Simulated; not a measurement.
**How much do the gradients of Tl2MoO4 depend on the method?**

Cell: a Materials Project structure (computed, not necessarily an observed phase), taken as it stands.

```cif
data_Tl2MoO4
_symmetry_space_group_name_H-M 'P-3m1'
_symmetry_Int_Tables_number 164
_cell_length_a 6.1820
_cell_length_b 6.1820
_cell_length_c 8.3099
_cell_angle_alpha 90.000
_cell_angle_beta 90.000
_cell_angle_gamma 120.000
loop_
_atom_site_label
_atom_site_type_symbol
_atom_site_symmetry_multiplicity
_atom_site_Wyckoff_symbol
_atom_site_fract_x
_atom_site_fract_y
_atom_site_fract_z
Tl1 Tl 2 d 0.3333 0.6667 0.3198
Tl2 Tl 1 b 0.0000 0.0000 0.5000
Tl4 Tl 1 a 0.0000 0.0000 0.0000
Mo Mo 2 d 0.6667 0.3333 0.1833
O7 O 6 i 0.1784 0.3569 0.7430
O8 O 2 d 0.6667 0.3333 0.9698
```

One atom of each set is listed.

First run. Computed with an electronic-structure code: DFT, PBE, plane waves and PAW, scalar-relativistic, 420 eV cutoff, Γ-centred 5×5×3 k-points, Fermi–Dirac smearing 0.02 eV.

```
site  V_zz (10²¹ V/m²)     η
 Tl1             -21.9  0.00
 Tl2            -11.22  0.00
 Tl4            -11.98  0.00
  Mo             -1.67  0.00
  O7              0.87  0.68
  O8              3.09  0.00
```

Second run. The same atoms and settings, except that the functional is r2SCAN and the cutoff is 500 eV.

Task: What does the second run give?

Result: 

```csv
site,V_zz,η,change of V_zz
Tl1,-22.2,0.00,-0.35
Tl2,-11.14,0.00,+0.08
Tl4,-11.64,0.00,+0.34
Mo,-1.81,0.00,-0.14
O7,1.03,0.58,+0.16
O8,3.14,0.00,+0.05
```

The largest change of V_zz is on Tl1, from -21.9 to -22.2. In per cent, |V_zz| changes by -3 to +2 on Tl, +9 on Mo, +1 to +18 on O (all sites that start above 0.5).

Spin–orbit coupling is left out, which by the program's warning shifts gradients at and beside heavy atoms such as Tl by some per cent, and by up to a factor of two.
For the first run: The largest force is 0.4 eV/Å, so the atoms aren't at the calculated equilibrium and relaxing them would move these values.

Of two timed runs behind this (inputs of 14 atoms), the shorter needed 24 s of wall time and the longer 65 s, on one thread of Intel Xeon Platinum 8259CL (Skylake/Cascade Lake). Launch command: `dft run input.yaml --threads 1 --pin off --max-ram 2560MiB --backend cpu --events-out ev --progress --plain --runs-dir out`. The hosts were shared, so the times are rough. The program was a development build.
